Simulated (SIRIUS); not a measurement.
WN2 under changes of volume

One of the cells (9.578 Å³/atom); the others are scaled copies at fixed shape and fractional positions:

```xyz
3
Lattice="2.9164 0.0000 0.0000 -1.4582 2.5257 0.0000 0.0000 0.0000 3.9011" Properties=species:S:1:pos:R:3 pbc="T T T"
W     1.4582    0.8419    1.9506
N     0.0000    0.0000    0.7090
N     0.0000    0.0000    3.1921
```

The cell comes from a database or a generator and needn't be the stable form of this composition.

| Quantity | Value |
| --- | --- |
| Program | SIRIUS 7.12.0 |
| Functional | LDA |
| Potentials or basis | all-electron FP-LAPW |
| Cutoff | 401 eV |
| Basis | apw+lo standard |
| k mesh | 10 × 10 × 7 |
| Occupations | fermi-dirac, width 0.05 eV |
| Spin | no spin polarisation |

```csv
volume (Å³/atom),energy over the lowest point (meV/atom),gap on the mesh (eV)
9.004,9.23,1.68
9.195,0.00,1.65
9.387,1.28,1.62
9.578,?,?
9.770,31.18,1.53
9.962,57.81,1.47
10.153,91.22,1.40
```

Problem. What does the run at 9.578 Å³/atom give?

Solution. Energy over the lowest point 11.96 meV/atom; gap on the mesh 1.59 eV.

Worked out: A Birch-Murnaghan fit of order 3 (a polynomial in V^(-2/3)) to the other rows has its minimum at 9.27 Å³/atom with B0 = V·E''(V) = 409 GPa and B' = 4.4 at fixed shape and positions, which overstates the stiffness. It gives 11.96 meV/atom at 9.578 Å³/atom, against the run's 11.96. A parabola through the other rows of the gap, of slope -2.33 eV per unit of ln V there, gives 1.58 eV, against the run's 1.59.

Energies are extrapolated to zero smearing.

Caveats: spin-orbit coupling is left out, which moves the levels of the heavy elements; an odd mesh through Γ misses points on the zone boundary, where band edges often lie.

Timing: 7 timed runs behind this (LDA equation of state; inputs of 3 atoms) took 4.4 to 5.5 min of wall time each (median 5 min), on 2 threads of Intel Xeon Platinum 8175M (Skylake/Cascade Lake). The hosts were shared, so the times are rough.
